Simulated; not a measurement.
# Zone-centre phonons of Ti3AlN at 15 GPa: input and output

Computed with an electronic-structure code, DFT PBE, scalar-relativistic, plane waves, PAW.

Launched with:
```bash
dft run input.yaml --threads 2 --pin off --max-ram 7168MiB --backend cpu --events-out ev --progress --plain --runs-dir out
```

Input (bare energies are in eV):
```yaml
crystal:
  lattice:
    - [4.0225165873, 0.0, 0.0]
    - [0.0, 4.0225165873, 0.0]
    - [0.0, 0.0, 4.0225165873]
  atoms:
    - { symbol: Ti, position: [0.5, 0.0, 0.5] }
    - { symbol: Ti, position: [0.5, 0.5, 0.0] }
    - { symbol: Ti, position: [0.0, 0.5, 0.5] }
    - { symbol: Al, position: [0.0, 0.0, 0.0] }
    - { symbol: "N", position: [0.5, 0.5, 0.5] }
basis:
  ecutwfc: 420
kpoints:
  mp_grid: { grid: [10, 10, 10] }
hamiltonian:
  xc: pbe
scf:
  occupations: { method: fermi_dirac, width: 0.15 }
output:
  eigenvalues: true
phonons:
  method: dfpt
  eigenvectors: true
```

Results section of the output:
```
--- Phonons (Γ-DFPT): 4 representative perturbations + reference, on 216 of 1000 k-points (Σ response iterations 13) ---
  k mesh reduced under 8 symmetry operations, with k and −k counted as one. Each operation leaves every solved displacement unchanged or reverses it
  ASR residual: 2.637e-3 → 0.000e0 eV/Å²; symmetrization residual: 3.049e-6 eV/Å²
  ASR residual per site (eV/Å²): 2.64e-3 2.64e-3 2.64e-3 1.15e-4 3.08e-4
  Γ frequencies (cm⁻¹): 0.00 0.00 0.00 210.95 210.95 210.95 276.19 276.19 276.19 299.56 299.56 299.56 721.43 721.43 721.43
  non-analytic LO–TO correction: not included (Born effective charges unavailable; polar crystals: no LO–TO splitting at Γ)
```

Time: 54 s on 2 threads of Intel(R) Xeon(R) 6975P-C (Granite Rapids), on a shared host, peak memory 1.7 GiB.

In a metal, frequencies and elastic constants depend on the k mesh and the smearing, soft modes and shear constants most. Other phases may be more stable at this pressure. A semilocal functional can close a gap that the real compound has.